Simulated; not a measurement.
# NaGdSe2 (R-3m): notebook

One crystal, NaGdSe2, is run at these levels: LDA; tasks: single point, equation of state.

All numbers are computed with an electronic-structure code; they aren't measurements. Logs are shortened: lines on timing, memory, paths and dates and some standing lists are left out, and cuts for length are marked.

### Step 1. The structure

Symmetry: R-3m, No. 166, trigonal system. Conventional cell: a = 4.171 Å, b = 4.171 Å, c = 20.737 Å, α = 90.00°, β = 90.00°, γ = 120.00°. Gd (site symmetry -3m) is surrounded by 6 Se at 2.90 Å. Se (site symmetry 3m) is surrounded by 3 Gd at 2.90 Å and 3 Na at 3.03 Å. Around Na (site symmetry -3m) lie 6 Se at 3.03 Å.

The cell comes from a database or a generator and needn't be the stable form of this composition.

### Step 2. Single point, LDA, collinear spin, ferromagnetic start, 24.47 Å³/atom (volume scaled by 0.94)

File input.yaml:

```yaml
crystal:
  lattice:
    - [2.0427836009, 1.1794016619, 6.7712374897]
    - [-2.0427836009, 1.1794016619, 6.7712374897]
    - [0.0, -2.3588033238, 6.7712374897]
  atoms:
    - { symbol: Gd, position: [0.0, 0.0, 0.0], spin: 7.0 }
    - { symbol: Se, position: [0.25546619, 0.25546619, 0.25546619] }
    - { symbol: Se, position: [0.74453381, 0.74453381, 0.74453381] }
    - { symbol: Na, position: [0.5, 0.5, 0.5] }
hamiltonian:
  xc: lda
  pseudopotentials: { kind: paw }
magnetization:
  spin_polarized: true
kpoints:
  mp_grid: { grid: [8, 8, 8] }
scf:
  occupations: { method: fermi_dirac, width: 0.05 }
output:
  forces: true
  stress: true
  eigenvalues: true
  write_density: true
  write_potential: true
  elf: true
  volumetric_format: npy
```

Potentials or basis: built-in PAW.

Started as:

```
$ dft run input.yaml --threads 2 --pin off --max-ram 5632MiB --backend cpu --events-out ev --progress --plain --runs-dir out
```

The program printed:

```text
Warning: RAYON_NUM_THREADS=2 ignored (pool sized by the plan → 2); use --threads N
basis.fft_grid_basis auto: the FFT boxes are laid along the combinations [[1, -1, 0], [0, 1, 0], [0, -1, 1]] of the cell's own vectors, 4.086, 7.170 and 4.086 Å long. The dense box has 30×48×30 points. Along the cell's own vectors, as sized, it would have 48×48×48, 2.56 times as many. Of the 12 symmetry operations that the crystal satisfies within crystal.symmetry.tolerance (time reversal apart; of a slab, those that keep its plane) the dense box along the cell's own vectors carries 12, and the one as laid loses 8 of those. basis.fft_grid_basis: typed keeps the cell's own vectors: state it where this run's energies or levels are differenced outside the engine with another run's, or held beside a run that keeps those vectors. Those combinations have planes normal to reciprocal vector 3, as the cell's own vectors have. Each planar average written beside output.write_density, output.write_potential has a row for each plane of the box: 30. The volumetric files lie along those combinations, not along the cell's own vectors: a cube or XSF file states them, and fields.json those of NumPy files.
Engine: dft, x86_64-unknown-linux-gnu
Pseudopotentials: kind: paw
Pseudopotential: Gd, paw, valence charge 18, recommended cutoff 420 eV (normal), Gd.paw
Pseudopotential: Se, paw, valence charge 16, recommended cutoff 420 eV (normal), Se.paw
Pseudopotential: Na, paw, valence charge 9, recommended cutoff 420 eV (normal), Na.paw
Functional definition: SPW92
  exchange = slater_x
  correlation = pw_c
Crystal: 4 atoms, lattice volume = 97.882 Å³
Basis set: ecut = 420 eV, 1901 PW (Γ), FFT grids on a1−a2, a2, −a2+a3
Bands: 40, of which v1, the nominal top of the filled ones, is band 30 counted from 1 (29 counted from 0)
Symmetry: 12 space group operations
Space group: R-3m (ITA 166), of the structure as read, at distance tolerance 4.6e-5 Å
Magnetic group: BNS 166.97 (UNI 1327), of the structure as read, at distance tolerance 4.6e-5 Å
k-points: 65 of 512
Non-local potential: Gd, projectors of the file, l = 0: 3, l = 1: 2, l = 2: 2, l = 3: 3
Non-local potential: Se, projectors of the file, l = 0: 2, l = 1: 2, l = 2: 3, l = 3: 1
Non-local potential: Na, projectors of the file, l = 0: 3, l = 1: 2, l = 2: 1
PAW form: soft (Blöchl's): semilocal exchange-correlation on the pseudo side does not see the compensation charge
PAW frozen core: Gd, regenerated for the run's functional, and the local potential with it (the file was generated under x = pbe(κ = 0.804, μ = 0.2195149727645171), c = pbe(β = 0.06672455060314922))
PAW frozen core: Se, regenerated for the run's functional, and the local potential with it (the file was generated under x = pbe(κ = 0.804, μ = 0.2195149727645171), c = pbe(β = 0.06672455060314922))
PAW frozen core: Na, regenerated for the run's functional, and the local potential with it (the file was generated under x = pbe(κ = 0.804, μ = 0.2195149727645171), c = pbe(β = 0.06672455060314922))
[... 22 lines left out ...]
SCF iter  13: F=-21366.843597 eV  HF=-21366.843597 eV  |F-HF|=1.33e-8  |Δ(HF+E_count)|=   7.07e-8  Δρ=1.89e-6 (↑1.38e-6 ↓1.89e-6)  dr2=1.83e-8  dr2_m=2.46e-10  M=7.000 μB ∫|m|=7.030 μB  ethr=1.69e-10  ⟨swp⟩=14.3  Hψ=36029  notcnv=0
SCF 1 converged in 13 iterations: F = -21366.843597 eV  dr2 = 1.83e-8
SCF converged after 13 iterations
Magnetization: 7.0000 μB (33.0000 up, 26.0000 down)
Absolute magnetization: 7.0298 μB (∫|ρ↑−ρ↓|, with the PAW one-centre terms)
Spin contamination: 0.0105 ħ² per cell (⟨S²⟩ above its minimum at these occupations)
Per-site moments (μB) at R_I (Å): [(6.884906197258236, 1.171525552855405), (-0.00042274719155264946, 1.1715255528554054), (-0.000422747191552642, 1.171525552855405), (-0.0009285396394390016, 1.2249111390444098)]
Free energy (F): -21366.843597 eV
Harris-Foulkes:  -21366.843597 eV  (|F-HF|=1.33e-8)
Internal energy: -21366.843596 eV  (E = F + TS)
E sigma→0 (E₀):  -21366.843597 eV
Entropy (-TS):   -0.000001 eV (-0.000 meV/atom)
Fermi energy:    8.569885 eV
--- Per-component energies (eV) ---
  E_band       = -994.341762
  E_kinetic    = 766.832374
  E_local      = -8434.771706  (includes V_loc(G=0)·N_el)
  E_nonlocal   = -766.093347
  E_hartree    = 3831.997626
  E_xc         = -479.742548
  E_vxc        = -503.107789  (∫ρ·V_xc dr)
  E_paw        = -10144.250546  (= ΣΔE_a)
  E_vpaw       = 278.801857  (= ΣTr[D̂ρ^β])
  E_aug_tail   = -0.001215  (compensation charges beyond the density's cutoff)
  E_ewald      = -6146.668882
  E_core_change = 5.854648  (= ΣΔE_core)
  E_smearing   = -0.000001  (= −TS)
  E_closure    = 0.000000  (closes the sum)
  Σ components = -21366.843597   (vs F -21366.843597, Δ=0.00e0)
--- Forces (eV/Å), atoms counted from 1 ---
  atom   1  Gd    -0.00000000     0.00000000     0.00000000
  atom   2  Se    -0.00000000     0.00000000    -0.03678041
  atom   3  Se     0.00000000    -0.00000000     0.03678041
  atom   4  Na     0.00000000     0.00000000    -0.00000000
  max |Σ_I F_I| component: 2.10e-30 eV/Å
--- Stress (GPa, compression-positive) ---
       -0.069265       0.000000       0.000000
        0.000000      -0.069265       0.000000
        0.000000       0.000000      -0.249523
  P = ⅓ Tr σ = -0.1294 GPa (-1.294 kbar)
--- Band table (eV; the first three rows and the last of 130) ---
  k-point 0 ↑: bands = ["-42.3351", "-38.3316", "-38.3316", "-38.3316", "-38.3316", "-38.3261", "-38.3260", "-38.3244", "-38.3244", "-38.3243", "-38.3243", "-36.0679", "-14.8535", "-14.8439", "-14.8439", "-13.6312", "-13.4670", "-13.4670", "-4.2865", "-3.3712", "4.1964", "4.3713", "4.3713", "4.3863", "4.4240", "4.4552", "4.4552", "4.4956", "6.0847", "6.0847", "7.9445", "8.0716", "8.0716", "10.6824", "10.6824", "11.0826", "11.1449", "12.7080", "13.3160", "13.3160"]
  k-point 1 ↑: bands = ["-42.3351", "-38.3318", "-38.3316", "-38.3316", "-38.3316", "-38.3260", "-38.3260", "-38.3244", "-38.3244", "-38.3243", "-38.3243", "-36.0663", "-14.8527", "-14.8461", "-14.8444", "-13.6215", "-13.5043", "-13.4743", "-4.1721", "-3.4000", "4.3173", "4.3656", "4.3790", "4.3988", "4.4263", "4.4537", "4.4817", "4.5245", "5.8771", "6.1443", "7.2325", "7.8141", "7.9283", "10.5966", "11.0569", "11.1960", "11.9505", "12.5258", "13.2647", "14.0549"]
  k-point 2 ↑: bands = ["-42.3349", "-38.3323", "-38.3317", "-38.3316", "-38.3315", "-38.3260", "-38.3259", "-38.3244", "-38.3244", "-38.3243", "-38.3242", "-36.0624", "-14.8516", "-14.8507", "-14.8456", "-13.6038", "-13.5865", "-13.4917", "-3.9024", "-3.4502", "4.3523", "4.3817", "4.3969", "4.4210", "4.4326", "4.4515", "4.4556", "4.9041", "5.6395", "5.9723", "6.2217", "7.4379", "7.5236", "10.3049", "11.6170", "11.7289", "12.5153", "13.3341", "13.7283", "14.2806"]
  k-point 64 ↓: bands = ["-42.3357", "-38.3323", "-38.3323", "-38.3323", "-38.3323", "-38.3264", "-38.3264", "-38.3255", "-38.3255", "-38.3254", "-38.3254", "-33.1800", "-14.8534", "-14.8443", "-14.8443", "-11.5657", "-11.3221", "-11.3221", "-4.0708", "-3.4783", "5.2873", "5.9452", "6.3372", "6.3372", "7.5054", "7.5054", "9.2930", "9.3955", "9.3955", "9.4846", "9.6110", "9.7975", "9.7975", "11.2967", "11.3892", "11.3892", "13.1570", "13.7754", "13.9789", "13.9789"]
```

v_z.tsv:

```text
# z_ang	v_es[eV]	v_tot_up[eV]	v_tot_dn[eV]
# format = dft-planar-average/11
# xc	lda
# density_cutoff_ev	1680
# datasets	Gd=:simpson_from_first_knot:soft:shift=-1950392	Se=:simpson_from_first_knot:soft:shift=-2261459	Na=:simpson_from_first_knot:soft:shift=-1998044
# lattice	2.042783601	1.179401662	6.771237490
# lattice	-2.042783601	1.179401662	6.771237490
# lattice	0.000000000	-2.358803324	6.771237490
# sites	4
# site	64	0.000000000	0.000000000	0.000000000
# site	34	0.000000000	0.000000000	5.189466729
# site	34	0.000000000	0.000000000	15.124245740
# site	11	0.000000000	0.000000000	10.156856235
0.000000	4.088733e0	-6.428164e0	-6.298221e0
0.239011	4.061930e0	-6.425683e0	-6.296265e0
0.478022	4.065805e0	-6.333588e0	-6.205674e0
0.717033	4.234909e0	-6.021922e0	-5.896364e0
0.956044	4.593563e0	-5.480543e0	-5.358351e0
1.195055	5.099139e0	-4.771406e0	-4.654538e0
[... 22 lines left out ...]
6.692307	4.065805e0	-6.333588e0	-6.205674e0
6.931318	4.061930e0	-6.425683e0	-6.296265e0
```

Wall time 13 s (2 threads of Intel Xeon 6975P-C (Granite Rapids), shared host); peak memory 0.71 GiB.

What came out:

- Free energy: -21366.8436 eV
- Pressure: -0.1 GPa
- Largest force: 0.037 eV/Å
- Band gap on the k mesh: 1.22 eV, indirect (least direct gap 1.24 eV)
- Net moment: 7.00 μB per cell
- Absolute moment: 7.03 μB per cell
- Site moments: Gd +6.88; Se -0.00; Na -0.00 μB

Caveat: spin-orbit coupling is left out, which moves the levels of the heavy elements; a cell with one magnetic atom can't hold antiferromagnetic order, which such compounds often take; without U or exact exchange the f levels are misplaced, which can shift volumes; the PAW data sets come from PBE, with cores solved anew for the run's functional, which leaves a small shift of forces and pressure.

### Step 3. Single point, LDA, collinear spin, ferromagnetic start, 24.99 Å³/atom (volume scaled by 0.96)

input.yaml, as its differences from that of step 2:

```diff
@@ -2,5 +2,5 @@
   lattice:
-    - [2.0427836009, 1.1794016619, 6.7712374897]
-    - [-2.0427836009, 1.1794016619, 6.7712374897]
-    - [0.0, -2.3588033238, 6.7712374897]
+    - [2.0571698749, 1.187707581, 6.8189238319]
+    - [-2.0571698749, 1.187707581, 6.8189238319]
+    - [0.0, -2.3754151621, 6.8189238319]
   atoms:
```

Potentials or basis: built-in PAW.

Started as:

```
$ dft run input.yaml --threads 2 --pin off --max-ram 5632MiB --backend cpu --events-out ev --progress --plain --runs-dir out
```

It took 15 s on 2 threads of Intel Xeon 6975P-C (Granite Rapids), shared host; peak memory 0.71 GiB.

The run converged. Its results:

| Quantity | Value |
| --- | --- |
| Free energy | -21366.8341 eV |
| Pressure | -1.3 GPa |
| Largest force | 0.081 eV/Å |
| Band gap on the k mesh | 1.19 eV, indirect (least direct gap 1.21 eV) |
| Net moment | 7.00 μB per cell |
| Absolute moment | 7.03 μB per cell |
| Site moments | Gd +6.89; Se -0.00; Na -0.00 μB |

Caveat: spin-orbit coupling is left out, which moves the levels of the heavy elements; a cell with one magnetic atom can't hold antiferromagnetic order, which such compounds often take; without U or exact exchange the f levels are misplaced, which can shift volumes; the PAW data sets come from PBE, with cores solved anew for the run's functional, which leaves a small shift of forces and pressure.

### Step 4. Single point, LDA, collinear spin, ferromagnetic start, 25.51 Å³/atom (volume scaled by 0.98)

input.yaml, as its differences from that of step 3:

```diff
@@ -2,5 +2,5 @@
   lattice:
-    - [2.0571698749, 1.187707581, 6.8189238319]
-    - [-2.0571698749, 1.187707581, 6.8189238319]
-    - [0.0, -2.3754151621, 6.8189238319]
+    - [2.0713577017, 1.1958989266, 6.8659523789]
+    - [-2.0713577017, 1.1958989266, 6.8659523789]
+    - [0.0, -2.3917978534, 6.8659523789]
   atoms:
@@ -23,5 +23 @@
   eigenvalues: true
-  write_density: true
-  write_potential: true
-  elf: true
-  volumetric_format: npy
```

Started as:

```
$ dft run input.yaml --threads 2 --pin off --max-ram 5632MiB --backend cpu --events-out ev --progress --plain --runs-dir out
```

Wall time 13 s (2 threads of Intel Xeon 6975P-C (Granite Rapids), shared host); peak memory 0.71 GiB.

It converged, with:

| Property | Result |
| --- | --- |
| Free energy | -21366.8102 eV |
| Pressure | -2.4 GPa |
| Largest force | 0.191 eV/Å |
| Band gap on the k mesh | 1.16 eV, indirect (least direct gap 1.17 eV) |
| Net moment | 7.00 μB per cell |
| Absolute moment | 7.03 μB per cell |
| Site moments | Gd +6.89; Se -0.00; Na -0.00 μB |

Caveat: spin-orbit coupling is left out, which moves the levels of the heavy elements; a cell with one magnetic atom can't hold antiferromagnetic order, which such compounds often take; without U or exact exchange the f levels are misplaced, which can shift volumes; the PAW data sets come from PBE, with cores solved anew for the run's functional, which leaves a small shift of forces and pressure.

### Step 5. Single point, LDA, collinear spin, ferromagnetic start, 26.03 Å³/atom

input.yaml, as its differences from that of step 4:

```diff
@@ -2,5 +2,5 @@
   lattice:
-    - [2.0713577017, 1.1958989266, 6.8659523789]
-    - [-2.0713577017, 1.1958989266, 6.8659523789]
-    - [0.0, -2.3917978534, 6.8659523789]
+    - [2.0853537864, 1.2039795699, 6.9123453563]
+    - [-2.0853537864, 1.2039795699, 6.9123453563]
+    - [0.0, -2.4079591399, 6.9123453563]
   atoms:
```

Started as:

```
$ dft run input.yaml --threads 2 --pin off --max-ram 5632MiB --backend cpu --events-out ev --progress --plain --runs-dir out
```

Run time: 13 s. Hardware: 2 threads of Intel Xeon 6975P-C (Granite Rapids), shared host; peak memory 0.72 GiB.

It converged, with:

```
Free energy            : -21366.7734 eV
Pressure               : -3.3 GPa
Largest force          : 0.292 eV/Å
Band gap on the k mesh : 1.13 eV, indirect (least direct gap 1.14 eV)
Net moment             : 7.00 μB per cell
Absolute moment        : 7.03 μB per cell
Site moments           : Gd +6.89; Se -0.00; Na -0.00 μB
```

Caveat: spin-orbit coupling is left out, which moves the levels of the heavy elements; a cell with one magnetic atom can't hold antiferromagnetic order, which such compounds often take; without U or exact exchange the f levels are misplaced, which can shift volumes; the PAW data sets come from PBE, with cores solved anew for the run's functional, which leaves a small shift of forces and pressure.

### Step 6. Single point, LDA, collinear spin, ferromagnetic start, 26.55 Å³/atom (volume scaled by 1.02)

input.yaml, as its differences from that of step 5:

```diff
@@ -2,5 +2,5 @@
   lattice:
-    - [2.0853537864, 1.2039795699, 6.9123453563]
-    - [-2.0853537864, 1.2039795699, 6.9123453563]
-    - [0.0, -2.4079591399, 6.9123453563]
+    - [2.0991644789, 1.2119531769, 6.958123812]
+    - [-2.0991644789, 1.2119531769, 6.958123812]
+    - [0.0, -2.4239063539, 6.958123812]
   atoms:
@@ -23 +23,5 @@
   eigenvalues: true
+  write_density: true
+  write_potential: true
+  elf: true
+  volumetric_format: npy
```

Potentials or basis: built-in PAW.

Started as:

```
$ dft run input.yaml --threads 2 --pin off --max-ram 5632MiB --backend cpu --events-out ev --progress --plain --runs-dir out
```

Wall time 15 s (2 threads of Intel Xeon 6975P-C (Granite Rapids), shared host); peak memory 0.7 GiB.

It converged, with:

```
Free energy            : -21366.7250 eV
Pressure               : -4.1 GPa
Largest force          : 0.386 eV/Å
Band gap on the k mesh : 1.09 eV, indirect (least direct gap 1.10 eV)
Net moment             : 7.00 μB per cell
Absolute moment        : 7.03 μB per cell
Site moments           : Gd +6.90; Se +0.00; Na -0.00 μB
```

Caveat: spin-orbit coupling is left out, which moves the levels of the heavy elements; a cell with one magnetic atom can't hold antiferromagnetic order, which such compounds often take; without U or exact exchange the f levels are misplaced, which can shift volumes; the PAW data sets come from PBE, with cores solved anew for the run's functional, which leaves a small shift of forces and pressure.

### Step 7. Single point, LDA, collinear spin, ferromagnetic start, 27.07 Å³/atom (volume scaled by 1.04)

input.yaml, as its differences from that of step 6:

```diff
@@ -2,5 +2,5 @@
   lattice:
-    - [2.0991644789, 1.2119531769, 6.958123812]
-    - [-2.0991644789, 1.2119531769, 6.958123812]
-    - [0.0, -2.4239063539, 6.958123812]
+    - [2.112795799, 1.2198232233, 7.0033077002]
+    - [-2.112795799, 1.2198232233, 7.0033077002]
+    - [0.0, -2.4396464466, 7.0033077002]
   atoms:
@@ -23,5 +23 @@
   eigenvalues: true
-  write_density: true
-  write_potential: true
-  elf: true
-  volumetric_format: npy
```

Started as:

```
$ dft run input.yaml --threads 2 --pin off --max-ram 5632MiB --backend cpu --events-out ev --progress --plain --runs-dir out
```

Wall time 14 s (2 threads of Intel Xeon 6975P-C (Granite Rapids), shared host); peak memory 0.73 GiB.

Results (log left out):

```
Free energy            : -21366.6662 eV
Pressure               : -4.9 GPa
Largest force          : 0.474 eV/Å
Band gap on the k mesh : 1.06 eV, indirect (least direct gap 1.07 eV)
Net moment             : 7.00 μB per cell
Absolute moment        : 7.03 μB per cell
Site moments           : Gd +6.90; Se +0.00; Na -0.00 μB
```

Caveat: spin-orbit coupling is left out, which moves the levels of the heavy elements; a cell with one magnetic atom can't hold antiferromagnetic order, which such compounds often take; without U or exact exchange the f levels are misplaced, which can shift volumes; the PAW data sets come from PBE, with cores solved anew for the run's functional, which leaves a small shift of forces and pressure.

### Step 8. Single point, LDA, collinear spin, ferromagnetic start, 27.59 Å³/atom (volume scaled by 1.06)

input.yaml, as its differences from that of step 7:

```diff
@@ -2,5 +2,5 @@
   lattice:
-    - [2.112795799, 1.2198232233, 7.0033077002]
-    - [-2.112795799, 1.2198232233, 7.0033077002]
-    - [0.0, -2.4396464466, 7.0033077002]
+    - [2.1262534599, 1.2275930074, 7.0479159583]
+    - [-2.1262534599, 1.2275930074, 7.0479159583]
+    - [0.0, -2.4551860149, 7.0479159583]
   atoms:
```

Started as:

```
$ dft run input.yaml --threads 2 --pin off --max-ram 5632MiB --backend cpu --events-out ev --progress --plain --runs-dir out
```

Run time: 14 s. Hardware: 2 threads of Intel Xeon 6975P-C (Granite Rapids), shared host; peak memory 0.73 GiB.

The run converged. Its results:

```yaml
Free_energy: -21366.5982 eV
Pressure: -5.6 GPa
Largest_force: 0.555 eV/Å
Band_gap_on_the_k_mesh: 1.02 eV, indirect (least direct gap 1.03 eV)
Net_moment: 7.00 μB per cell
Absolute_moment: 7.02 μB per cell
Site_moments: Gd +6.90; Se +0.00; Na -0.00 μB
```

Caveat: spin-orbit coupling is left out, which moves the levels of the heavy elements; a cell with one magnetic atom can't hold antiferromagnetic order, which such compounds often take; without U or exact exchange the f levels are misplaced, which can shift volumes; the PAW data sets come from PBE, with cores solved anew for the run's functional, which leaves a small shift of forces and pressure.

### Step 9. Equation of state, LDA, collinear spin, ferromagnetic start

Potentials or basis: built-in PAW.

No new run: the results of the series are fitted here.

Results:

| Property | Result |
| --- | --- |
| Equilibrium volume | 24.42 Å³/atom (rough: see the caveat) |
| Bulk modulus at fixed shape and positions | 59 GPa (rough) |

Energy against volume, from the lowest point:
```
volume (Å³/atom)  energy (meV/atom)
          24.471               0.00
          24.991               2.37
          25.512               8.34
          26.032              17.55
          26.553              29.65
          27.074              44.35
          27.594              61.35
```

Caveat: the minimum lies near or beyond the end of the volumes run; the cell was scaled at fixed shape and fractional positions, which overstates the stiffness of a crystal with free parameters, most of all of layers and chains; spin-orbit coupling is left out, which moves the levels of the heavy elements; without U or exact exchange the f levels are misplaced, which can shift volumes.
